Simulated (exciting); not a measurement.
# ScGa3 (Pm-3m) in exciting: a series of runs

One crystal, ScGa3, is run at these levels: PBE, LDA; tasks: band structure.

Everything below comes from runs of exciting sodium. Logs are shortened: lines on timing, memory, paths and dates and some standing lists are left out, and cuts for length are marked.

## Step 1: Starting point

It takes space group Pm-3m (No. 221, cubic). The conventional cell has a = 4.095 Å, b = 4.095 Å, c = 4.095 Å, α = 90.00°, β = 90.00°, γ = 90.00°. Ga (site symmetry 4/mmm) is surrounded by 8 Ga at 2.90 Å and 4 Sc at 2.90 Å. Sc (site symmetry m-3m) has 12 Ga at 2.90 Å as nearest neighbours.

## Step 2: Band structure, PBE

input.xml reads:

```xml
<input>
  <title>ScGa3</title>
  <structure speciespath="./" tshift="false">
    <crystal scale="1">
      <basevect>7.738428480343 0.000000000000 0.000000000000</basevect>
      <basevect>0.000000000000 7.738428480343 0.000000000000</basevect>
      <basevect>0.000000000000 0.000000000000 7.738428480343</basevect>
    </crystal>
    <species speciesfile="Ga.xml" rmt="2">
      <atom coord="0.500000000000 0.500000000000 0.000000000000"/>
      <atom coord="0.500000000000 0.000000000000 0.500000000000"/>
      <atom coord="0.000000000000 0.500000000000 0.500000000000"/>
    </species>
    <species speciesfile="Sc.xml" rmt="2">
      <atom coord="0.000000000000 0.000000000000 0.000000000000"/>
    </species>
  </structure>
  <groundstate do="fromscratch" ngridk="7 7 7" rgkmax="9" gmaxvr="14" lmaxapw="10" lmaxmat="10" lmaxvr="8" xctype="GGA_PBE" stype="Fermi Dirac" swidth="0.00183747" nempty="18" ValenceRelativity="iora*" epsengy="1e-05" epspot="1e-05" maxscl="60" outputlevel="low"/>
  <properties>
    <bandstructure>
      <plot1d>
        <path steps="80">
          <point coord="0 0 0" label="G"/>
          <point coord="0 0.5 0" label="X"/>
          <point coord="0.5 0.5 0" label="M"/>
          <point coord="0 0 0" label="G"/>
          <point coord="0.5 0.5 0.5" label="R"/>
          <point coord="0 0.5 0" label="X" breakafter="true"/>
          <point coord="0.5 0.5 0" label="M"/>
          <point coord="0.5 0.5 0.5" label="R"/>
        </path>
      </plot1d>
    </bandstructure>
    <dos nwdos="300" winddos="-0.6 0.5" inttype="tetra" ngrdos="100" nsmdos="1"/>
  </properties>
</input>
```

Potentials or basis: all-electron LAPW+lo, shipped species files, valence relativity iora*.

Launch:

```bash
> OMP_NUM_THREADS=1 exciting_smp
```

INFO.OUT:

```text
================================================================================
EXCITING SODIUM started
[... 10 lines left out ...]

 Lattice vectors (cartesian) :
      7.7384284803      0.0000000000      0.0000000000
      0.0000000000      7.7384284803      0.0000000000
      0.0000000000      0.0000000000      7.7384284803

 Reciprocal lattice vectors (cartesian) :
      0.8119459039      0.0000000000      0.0000000000
      0.0000000000      0.8119459039      0.0000000000
      0.0000000000      0.0000000000      0.8119459039

 Unit cell volume                           :     463.4024434289
 Brillouin zone volume                      :       0.5352803313

 Species :    1 (Ga)
     parameters loaded from                 :    Ga.xml
     name                                   :    gallium

     atomic positions (lattice) :
       1 :   0.50000000  0.50000000  0.00000000
       2 :   0.50000000  0.00000000  0.50000000
       3 :   0.00000000  0.50000000  0.50000000

 Species :    2 (Sc)
     parameters loaded from                 :    Sc.xml
     name                                   :    scandium

     atomic positions (lattice) :
       1 :   0.00000000  0.00000000  0.00000000

 Total number of atoms per unit cell        :       4

 Spin treatment                             :    spin-unpolarised

 Number of Bravais lattice symmetries       :      48
 Number of crystal symmetries               :      48

 k-point grid                               :       7    7    7
 Total number of k-points                   :      20
 k-point set is reduced with crystal symmetries

 R^MT_min * |G+k|_max (rgkmax)              :       9.00000000

 G-vector grid sizes                        :      36    36    36
 Total number of G-vectors                  :   21559

 Total nuclear charge                       :    -114.00000000
 Total electronic charge                    :     114.00000000

 Number of empty states                     :      18
 Total number of valence states             :      44

 Exchange-correlation type                  :      20
     Perdew-Burke-Ernzerhof, Phys. Rev. Lett. 77, 3865 (1996)
     Generalised gradient approximation (GGA)

 Smearing scheme                            :    Fermi-Dirac
 Smearing width                             :       0.00183747

++++++++++++++++++++++++++++++++++++++++++++++++++++++++++++++++++++++++++++++++
+ Ending initialization                                                        +
++++++++++++++++++++++++++++++++++++++++++++++++++++++++++++++++++++++++++++++++

********************************************************************************
* Groundstate module started                                                   *
********************************************************************************
 Output level for this task is set to low

++++++++++++++++++++++++++++++++++++++++++++++++++++++++++++++++++++++++++++++++
[... 5 lines left out ...]
+ SCF iteration number :    1                                                  +
++++++++++++++++++++++++++++++++++++++++++++++++++++++++++++++++++++++++++++++++
 Total energy                               :     -6588.04426515
 _______________________________________________________________
 Fermi energy                               :         0.30982636
 DOS at Fermi energy (states/Ha/cell)       :        48.69614821
 Electron charge: Core leakage              :         0.01851511

++++++++++++++++++++++++++++++++++++++++++++++++++++++++++++++++++++++++++++++++
+ SCF iteration number :    2                                                  +
++++++++++++++++++++++++++++++++++++++++++++++++++++++++++++++++++++++++++++++++
 Total energy                               :     -6594.07035518
 _______________________________________________________________
 Fermi energy                               :         0.31005436
 DOS at Fermi energy (states/Ha/cell)       :        95.78493233
 Electron charge: Core leakage              :         0.01813925

 RMS change in effective potential (target) :  0.493274E-01  ( 0.100000E-04)
 Absolute change in total energy   (target) :   6.02609      ( 0.100000E-04)
 Charge distance                   (target) :  0.534332E-02  ( 0.100000E-04)

++++++++++++++++++++++++++++++++++++++++++++++++++++++++++++++++++++++++++++++++
+ SCF iteration number :    3                                                  +
++++++++++++++++++++++++++++++++++++++++++++++++++++++++++++++++++++++++++++++++
 Total energy                               :     -6595.40923540
 _______________________________________________________________
 Fermi energy                               :         0.30814790
 DOS at Fermi energy (states/Ha/cell)       :        97.22167139
 Electron charge: Core leakage              :         0.01804884

 RMS change in effective potential (target) :  0.366986E-01  ( 0.100000E-04)
 Absolute change in total energy   (target) :   1.33888      ( 0.100000E-04)
 Charge distance                   (target) :  0.752170E-03  ( 0.100000E-04)

++++++++++++++++++++++++++++++++++++++++++++++++++++++++++++++++++++++++++++++++
+ SCF iteration number :    4                                                  +
++++++++++++++++++++++++++++++++++++++++++++++++++++++++++++++++++++++++++++++++
 Total energy                               :     -6592.43206449
 _______________________________________________________________
 Fermi energy                               :         0.30473004
 DOS at Fermi energy (states/Ha/cell)       :        91.69136146
 Electron charge: Core leakage              :         0.01813384

 RMS change in effective potential (target) :  0.194257E-01  ( 0.100000E-04)
 Absolute change in total energy   (target) :   2.97717      ( 0.100000E-04)
 Charge distance                   (target) :  0.256814E-02  ( 0.100000E-04)
[... 101 lines left out ...]
 RMS change in effective potential (target) :  0.267505E-07  ( 0.100000E-04)
 Absolute change in total energy   (target) :  0.381885E-04  ( 0.100000E-04)
 Charge distance                   (target) :  0.378932E-07  ( 0.100000E-04)

++++++++++++++++++++++++++++++++++++++++++++++++++++++++++++++++++++++++++++++++
+ SCF iteration number :   13                                                  +
++++++++++++++++++++++++++++++++++++++++++++++++++++++++++++++++++++++++++++++++
 Total energy                               :     -6596.67140644
 _______________________________________________________________
 Fermi energy                               :         0.30276103
 DOS at Fermi energy (states/Ha/cell)       :        98.54909662
 Electron charge: Core leakage              :         0.01791526

 RMS change in effective potential (target) :  0.307254E-08  ( 0.100000E-04)
 Absolute change in total energy   (target) :  0.425929E-05  ( 0.100000E-04)
 Charge distance                   (target) :  0.415647E-08  ( 0.100000E-04)

++++++++++++++++++++++++++++++++++++++++++++++++++++++++++++++++++++++++++++++++
+ SCF iteration number :   14                                                  +
++++++++++++++++++++++++++++++++++++++++++++++++++++++++++++++++++++++++++++++++
 Total energy                               :     -6596.67140704
 _______________________________________________________________
 Fermi energy                               :         0.30276103
 DOS at Fermi energy (states/Ha/cell)       :        98.54909727
 Electron charge: Core leakage              :         0.01791526

 RMS change in effective potential (target) :  0.208166E-08  ( 0.100000E-04)
 Absolute change in total energy   (target) :  0.596287E-06  ( 0.100000E-04)
 Charge distance                   (target) :  0.416605E-09  ( 0.100000E-04)

++++++++++++++++++++++++++++++++++++++++++++++++++++++++++++++++++++++++++++++++
| Convergency criteria checked for the last 2 iterations                       +
| Convergence targets achieved. Performing final SCF iteration                 +
++++++++++++++++++++++++++++++++++++++++++++++++++++++++++++++++++++++++++++++++
 Total energy                               :     -6596.67140668
 _______________________________________________________________
 Fermi energy                               :         0.30276103
 DOS at Fermi energy (states/Ha/cell)       :        98.54909854
 Electron charge: Core leakage              :         0.01791526

++++++++++++++++++++++++++++++++++++++++++++++++++++++++++++++++++++++++++++++++
[... 7 lines left out ...]

--------------------------------------------------------------------------------
- CAUTION! Warnings have been written in file WARNING.OUT !                    -
--------------------------------------------------------------------------------
================================================================================
| EXCITING SODIUM stopped                                                      =
================================================================================
```

It took 6.7 min on 1 thread of Arm Neoverse V2, shared host; peak memory 0.21 GiB.

Results:

```yaml
Free_energy: -179504.5998 eV
Band_gap_on_the_k_mesh: none (metal or under the smearing width)
```

Levels at the corners of the path, in eV from the Fermi level:
```
point  band 22  band 23  band 24  band 25  band 26  band 27  band 28  band 29
    Γ    -3.13    -1.92    -1.92    -1.92     1.75     1.75     1.75     3.10
    X    -1.62    -1.62    -1.21    -1.15     1.49     1.49     1.86     1.93
    M    -6.46    -4.32    -0.40    -0.40     1.42     2.05     2.30     2.31
    Γ    -3.13    -1.92    -1.92    -1.92     1.75     1.75     1.75     3.10
    R    -5.61    -4.46    -3.03    -3.03    -3.03     2.37     2.55     2.55
    X    -1.62    -1.62    -1.21    -1.15     1.49     1.49     1.86     1.93
    M    -6.46    -4.32    -0.40    -0.40     1.42     2.05     2.30     2.31
    R    -5.61    -4.46    -3.03    -3.03    -3.03     2.37     2.55     2.55
```

States per cell in windows of 0.5 eV (zero at the Fermi level; states under -8 eV left out):
| from (eV) | total |
| --- | --- |
| -8.0 | 0.33 |
| -7.5 | 0.36 |
| -7.0 | 0.51 |
| -6.5 | 0.69 |
| -6.0 | 0.66 |
| -5.5 | 0.56 |
| -5.0 | 0.40 |
| -4.5 | 0.36 |
| -4.0 | 0.50 |
| -3.5 | 0.61 |
| -3.0 | 0.76 |
| -2.5 | 0.87 |
| -2.0 | 1.28 |
| -1.5 | 0.98 |
| -1.0 | 0.63 |
| -0.5 | 0.98 |
| 0.0 | 0.39 |
| 0.5 | 1.07 |
| 1.0 | 1.09 |
| 1.5 | 1.44 |
| 2.0 | 2.52 |
| 2.5 | 1.62 |
| 3.0 | 1.75 |
| 3.5 | 1.27 |
| 4.0 | 0.99 |
| 4.5 | 1.32 |
| 5.0 | 0.81 |
| 5.5 | 1.18 |
| 6.0 | 0.89 |
| 6.5 | 1.58 |
| 7.0 | 1.17 |
| 7.5 | 1.13 |

Caveat: the log's total energy holds no entropy term; the free energy is that total less TS from the occupations; the tetrahedron DOS on this energy grid can lose part of the weight of narrow d or f bands.

## Step 3: Band structure, LDA

input.xml, as its differences from that of step 2:

```diff
@@ -17,3 +17,3 @@
   </structure>
-  <groundstate do="fromscratch" ngridk="7 7 7" rgkmax="9" gmaxvr="14" lmaxapw="10" lmaxmat="10" lmaxvr="8" xctype="GGA_PBE" stype="Fermi Dirac" swidth="0.00183747" nempty="18" ValenceRelativity="iora*" epsengy="1e-05" epspot="1e-05" maxscl="60" outputlevel="low"/>
+  <groundstate do="fromscratch" ngridk="7 7 7" rgkmax="9" gmaxvr="14" lmaxapw="10" lmaxmat="10" lmaxvr="8" xctype="LDA_PW" stype="Fermi Dirac" swidth="0.00183747" nempty="18" ValenceRelativity="iora*" epsengy="1e-05" epspot="1e-05" maxscl="60" outputlevel="normal"/>
   <properties>
@@ -33,3 +33,33 @@
     </bandstructure>
-    <dos nwdos="300" winddos="-0.6 0.5" inttype="tetra" ngrdos="100" nsmdos="1"/>
+    <dos nwdos="300" winddos="-0.6 0.5" inttype="tetra" ngrdos="100" nsmdos="0" lmirep="true"/>
+    <chargedensityplot>
+      <plot3d>
+        <box grid="21 21 21">
+          <origin coord="0 0 0"/>
+          <point coord="1 0 0"/>
+          <point coord="0 1 0"/>
+          <point coord="0 0 1"/>
+        </box>
+      </plot3d>
+    </chargedensityplot>
+    <elfplot>
+      <plot3d>
+        <box grid="21 21 21">
+          <origin coord="0 0 0"/>
+          <point coord="1 0 0"/>
+          <point coord="0 1 0"/>
+          <point coord="0 0 1"/>
+        </box>
+      </plot3d>
+    </elfplot>
+    <exccplot>
+      <plot3d>
+        <box grid="21 21 21">
+          <origin coord="0 0 0"/>
+          <point coord="1 0 0"/>
+          <point coord="0 1 0"/>
+          <point coord="0 0 1"/>
+        </box>
+      </plot3d>
+    </exccplot>
   </properties>
```

Potentials or basis: all-electron LAPW+lo, shipped species files, valence relativity iora*.

Launch:

```bash
> OMP_NUM_THREADS=1 exciting_smp
```

Run time: 6.9 min. Hardware: 1 thread of Arm Neoverse V2, shared host; peak memory 0.2 GiB.

The run converged. Its results:

* Free energy: -179230.3430 eV
* Band gap on the k mesh: none (metal or under the smearing width)
* All electrons inside the program's atomic spheres: Ga 28.83; Sc 18.52 (radii Ga 2.0, Sc 2.0 bohr)

Levels at the corners of the path, in eV from the Fermi level:
```csv
point,band 23,band 24,band 25,band 26,band 27,band 28
Γ,-1.86,-1.86,-1.86,1.74,1.74,1.74
X,-1.59,-1.32,-1.13,1.55,1.55,1.84
M,-4.26,-0.39,-0.39,1.42,2.10,2.26
Γ,-1.86,-1.86,-1.86,1.74,1.74,1.74
R,-4.38,-2.94,-2.94,-2.94,2.39,2.50
X,-1.59,-1.32,-1.13,1.55,1.55,1.84
M,-4.26,-0.39,-0.39,1.42,2.10,2.26
R,-4.38,-2.94,-2.94,-2.94,2.39,2.50
```

States per cell in windows of 1 eV (zero at the Fermi level; states under -8 eV left out):
```tsv
from (eV)	total	Sc4 d	Ga1 p	Ga2 p	Ga3 p	Ga3 s	Ga1 s
-8.0	0.69	0.01	0.01	0.01	0.01	0.09	0.06
-7.0	1.20	0.01	0.03	0.02	0.01	0.21	0.03
-6.0	1.23	0.03	0.02	0.02	0.02	0.11	0.11
-5.0	0.72	0.03	0.02	0.02	0.01	0.02	0.08
-4.0	1.11	0.05	0.03	0.06	0.05	0.01	0.06
-3.0	1.68	0.11	0.09	0.10	0.09	0.02	0.03
-2.0	2.30	0.31	0.14	0.15	0.09	0.02	0.02
-1.0	1.68	0.31	0.05	0.07	0.10	0.03	0.05
0.0	1.41	0.30	0.04	0.06	0.08	0.01	0.06
1.0	2.49	0.86	0.06	0.05	0.11	0.04	0.04
2.0	3.99	2.00	0.07	0.03	0.07	0.03	0.06
3.0	3.23	1.27	0.16	0.04	0.05	0.12	0.07
4.0	2.29	0.57	0.15	0.08	0.07	0.07	0.04
5.0	1.98	0.38	0.11	0.13	0.10	0.04	0.03
6.0	2.48	0.50	0.14	0.20	0.17	0.03	0.03
7.0	2.32	0.29	0.17	0.19	0.17	0.02	0.02
```

Caveat: the log's total energy holds no entropy term; the free energy is that total less TS from the occupations; the tetrahedron DOS on this energy grid can lose part of the weight of narrow d or f bands.
